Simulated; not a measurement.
# BaTiO3 (P1): further runs, part 2 of 2

The steps go on from the part before.

## (3) Relaxation of cell and atoms, PBE (a zone-boundary wave of random shape, sigma 0.1 Å)

The input, input.yaml:

```yaml
crystal:
  lattice:
    - [-2.82766816, -1.63255497, -2.31773161]
    - [2.82766816, -4.89766492, 0.0]
    - [-2.82766816, -1.63255497, 4.63546322]
  atoms:
    - { symbol: Ba, position: [0.01574546, 0.99510673, 0.97325899] }
    - { symbol: Ba, position: [0.98425454, 0.50489327, 0.52674101] }
    - { symbol: Ti, position: [0.50385971, 0.9895382, 0.503622] }
    - { symbol: Ti, position: [0.46814029, 0.5104618, 0.024378] }
    - { symbol: O, position: [0.53055, 0.23162339, 0.73315727] }
    - { symbol: O, position: [0.48625, 0.75827661, 0.23994273] }
    - { symbol: O, position: [0.47921711, 0.75734423, 0.73348461] }
    - { symbol: O, position: [0.53758289, 0.25275577, 0.23961539] }
    - { symbol: O, position: [0.99088784, 0.02893112, 0.47950327] }
    - { symbol: O, position: [0.04611216, 0.47106888, 0.00369673] }
hamiltonian:
  xc: pbe
  pseudopotentials: { kind: paw }
kpoints:
  mp_grid: { grid: [7, 5, 5] }
scf:
  occupations: { method: fermi_dirac, width: 0.05 }
output:
  forces: true
  stress: true
  eigenvalues: true
relax:
  f_tol: 0.01
  max_steps: 40
  cell: { stress_tol: 0.05 }
```

Potentials or basis: built-in PAW.

The run is started by

```console
> dft run input.yaml --threads 4 --pin off --max-ram 11264MiB --backend cpu --events-out ev --progress --plain --runs-dir out
```

Run time: 4.1 min. Hardware: 4 threads of Arm Neoverse V1, shared host; peak memory 0.77 GiB.

The run converged. Its results:

| Item | Value |
| --- | --- |
| Free energy | -20319.2645 eV |
| Relaxed volume | 13.38 Å³/atom |
| Relaxed cell | a = 4.059 Å, b = 5.727 Å, c = 5.757 Å, α = 90.00°, β = 89.58°, γ = 90.00° |
| Space group after relaxing (to 0.05 Å) | R3m (No. 160) |
| Energy gained by relaxing | 104.1 meV/atom |
| Ionic steps | 10 |
| Pressure after relaxing | 0.0 GPa |
| Band gap on the k mesh | 2.64 eV, indirect (least direct gap 2.68 eV) |

Step by step:
| step | energy change (eV) | largest force (eV/Å) | volume (Å³) |
| --- | --- | --- | --- |
| 1 | 0.0000 | 3.2293 | 128.39 |
| 2 | -0.7393 | 1.4897 | 133.00 |
| 3 | -0.9995 | 0.2512 | 133.72 |
| 4 | -1.0180 | 0.1214 | 133.00 |
| 5 | -1.0175 | 0.0854 | 133.63 |
| 6 | -1.0189 | 0.0025 | 133.50 |
| 7 | -1.0191 | 0.0007 | 133.45 |
| 8 | -1.0403 | 0.0008 | 133.45 |
| 9 | -1.0394 | 0.0015 | 133.83 |
| 10 | -1.0406 | 0.0015 | 133.83 |

Final structure:
```xyz
10
Lattice="-2.8777 -1.6614 -2.3315 2.8636 -4.9597 -0.0001 -2.8933 -1.6702 4.6883" Properties=species:S:1:pos:R:3 pbc="T T T"
Ba   -0.0828   -6.6604    4.6803
Ba   -2.9457   -5.0070    0.0045
Ti   -0.1571   -6.7034    1.2040
Ti   -0.1423   -3.3885   -1.1402
O    -2.8504   -3.2634    2.2782
O     0.0280   -4.9082   -0.0661
O    -1.3879   -5.7964    2.2781
O    -1.3731   -2.4814   -0.0661
O    -4.2514   -2.4544   -0.0099
O     1.5048   -2.4377   -0.0227
```

Levels at points of the mesh, in eV from the valence-band top:
```tsv
k point	band 37	band 38	band 39	band 40	band 41	band 42	band 43	band 44
(0.00, 0.00, 0.00)	-0.64	-0.49	-0.49	-0.04	2.64	2.64	2.83	3.88
```

Caveat: odd divisions of the mesh miss points on the zone boundary, where band edges often lie, so the gap on the mesh can be too wide; the plane-wave basis is chosen anew once the cell has moved, so the energies of steps on either side of that aren't comparable; the pressure holds a Pulay correction of +0.5 GPa for the finite cutoff; spin-orbit coupling is left out, which moves the levels of the heavy elements. A k mesh can miss the band edges.

## (4) Relaxation of cell and atoms, PBEsol (a zone-boundary wave of random shape, sigma 0.1 Å)

Changes to input.yaml since step 3:

```diff
@@ -17,3 +17,3 @@
 hamiltonian:
-  xc: pbe
+  xc: pbesol
   pseudopotentials: { kind: paw }
```

Potentials or basis: built-in PAW.

The run is started by

```console
> dft run input.yaml --threads 4 --pin off --max-ram 11264MiB --backend cpu --events-out ev --progress --plain --runs-dir out
```

Standard output:

```text
Warning: RAYON_NUM_THREADS=4 ignored (pool sized by the plan → 4); use --threads N
Engine: dft, aarch64-unknown-linux-gnu
Pseudopotentials: kind: paw
Pseudopotential: Ba, paw, valence charge 10, recommended cutoff 420 eV (normal), Ba.paw
Pseudopotential: Ti, paw, valence charge 12, recommended cutoff 420 eV (normal), Ti.paw
Pseudopotential: O, paw, valence charge 6, recommended cutoff 420 eV (normal), O.paw
Functional definition: PBEsol
  exchange = pbesol_x
  correlation = pbesol_c
Crystal: 10 atoms, lattice volume = 128.393 Å³
Basis set: ecut = 420 eV, 2497 PW (Γ), exchange–correlation on 54×80×80 points (8 copies of the dense FFT grid, shifted against one another)
Bands: 50, of which v1, the nominal top of the filled ones, is band 40 counted from 1 (39 counted from 0)
Symmetry: 1 space group operations
[... 179 lines left out ...]
--- Relaxed structure (7 steps of the walk, 6 accepted, 2 SCFs on fresh bases) ---
  F+E_penalty+E_count = -20054.96792025 eV   max|allowed force component| = 1.129e-3 eV/Å   (the final SCF, on the basis selected at the relaxed cell)
  cell:  # Å, volume = 126.9293 Å³
    - [-2.823066925737852, -1.629890491384603, -2.296979136895841]
    - [2.81757218663098, -4.8799595490604695, -0.0001371897664615455]
    - [-2.83098522509419, -1.6342673558999434, 4.606701679784579]
  atoms:
    - { symbol: Ba, position: [0.010386802724601907, 0.9999935731554737, 1.001986655574027] }
    - { symbol: Ba, position: [1.0103789170829287, 0.4999848322754132, 0.5019869242183166] }
    - { symbol: Ti, position: [0.5212820033115472, 0.9999739734275566, 0.5130379485144348] }
    - { symbol: Ti, position: [0.5212802089154671, 0.4999767846924043, 0.013036786551456736] }
    - { symbol: O, position: [0.4985977866075151, 0.246841064677415, 0.7368561612061506] }
    - { symbol: O, position: [0.4986026885567327, 0.7468443062055504, 0.2368623239876212] }
    - { symbol: O, position: [0.4986070755360528, 0.7531839374429512, 0.7368552668537625] }
    - { symbol: O, position: [0.49861035166548817, 0.253188859663951, 0.23684880758319474] }
    - { symbol: O, position: [0.992427092212272, 8.604327893071201e-6, 0.4899648458905103] }
    - { symbol: O, position: [-0.007572926612605088, 0.5000040641313916, -0.010035720379474169] }
```

Run time: 3.2 min. Hardware: 4 threads of Arm Neoverse V1, shared host; peak memory 0.75 GiB.

What came out:

| Property | Result |
| --- | --- |
| Free energy | -20054.9679 eV |
| Relaxed volume | 12.69 Å³/atom |
| Relaxed cell | a = 3.988 Å, b = 5.635 Å, c = 5.649 Å, α = 90.00°, β = 89.81°, γ = 90.00° |
| Space group after relaxing (to 0.05 Å) | R3m (No. 160) |
| Energy gained by relaxing | 93.7 meV/atom |
| Ionic steps | 8 |
| Pressure after relaxing | 0.0 GPa |
| Band gap on the k mesh | 2.32 eV, indirect (least direct gap 2.37 eV) |

Step by step:
| step | energy change (eV) | largest force (eV/Å) | volume (Å³) |
| --- | --- | --- | --- |
| 1 | 0.0000 | 3.1418 | 128.39 |
| 2 | -0.6423 | 1.7334 | 128.87 |
| 3 | -0.9349 | 0.1107 | 127.02 |
| 4 | -0.9407 | 0.0595 | 127.06 |
| 5 | -0.9420 | 0.0026 | 127.01 |
| 6 | -0.9373 | 0.0026 | 127.01 |
| 7 | -0.9377 | 0.0016 | 126.93 |
| 8 | -0.9373 | 0.0016 | 126.93 |

Final structure:
```
CELL_PARAMETERS angstrom
-2.82307 -1.62989 -2.29698
2.81757 -4.87996 -0.00014
-2.83099 -1.63427 4.60670
ATOMIC_POSITIONS crystal
Ba 0.01039 0.99999 0.00199
Ba 0.01038 0.49998 0.50199
Ti 0.52128 0.99997 0.51304
Ti 0.52128 0.49998 0.01304
O 0.49860 0.24684 0.73686
O 0.49860 0.74684 0.23686
O 0.49861 0.75318 0.73686
O 0.49861 0.25319 0.23685
O 0.99243 0.00001 0.48996
O 0.99243 0.50000 0.98996
```

Levels at points of the mesh, in eV from the valence-band top:
```csv
k point,band 38,band 39,band 40,band 41,band 42,band 43
"(0.00, 0.00, 0.00)",-0.30,-0.30,-0.04,2.32,2.33,2.48
```

Caveat: odd divisions of the mesh miss points on the zone boundary, where band edges often lie, so the gap on the mesh can be too wide; the plane-wave basis is chosen anew once the cell has moved, so the energies of steps on either side of that aren't comparable; the pressure holds a Pulay correction of +0.6 GPa for the finite cutoff; spin-orbit coupling is left out, which moves the levels of the heavy elements; the PAW data sets come from PBE, with cores solved anew for the run's functional, which leaves a small shift of forces and pressure.

## (5) Summary

| level | gap on the mesh (eV) | pressure (GPa) | relaxed volume (Å³/atom) |
| --- | --- | --- | --- |
| LDA | 2.16 | 0.0 | 12.28 |
| PBE | 2.64 | 0.0 | 13.38 |
| PBEsol | 2.32 | 0.0 | 12.69 |

Alike in all rows: task relaxation of cell and atoms; potentials or basis built-in PAW; no spin polarisation; cell relaxed from: a zone-boundary wave of random shape, sigma 0.1 Å; k mesh 7 × 5 × 5; cutoff (eV) 420; smearing fermi-dirac 0.05 eV.

Caveats: odd divisions of the mesh miss points on the zone boundary, where band edges often lie, so the gap on the mesh can be too wide; the plane-wave basis is chosen anew once the cell has moved, so the energies of steps on either side of that aren't comparable; spin-orbit coupling is left out, which moves the levels of the heavy elements; the PAW data sets come from PBE, with cores solved anew for the run's functional, which leaves a small shift of forces and pressure (some runs).

Absolute energies hang on the potentials; compare differences alone.
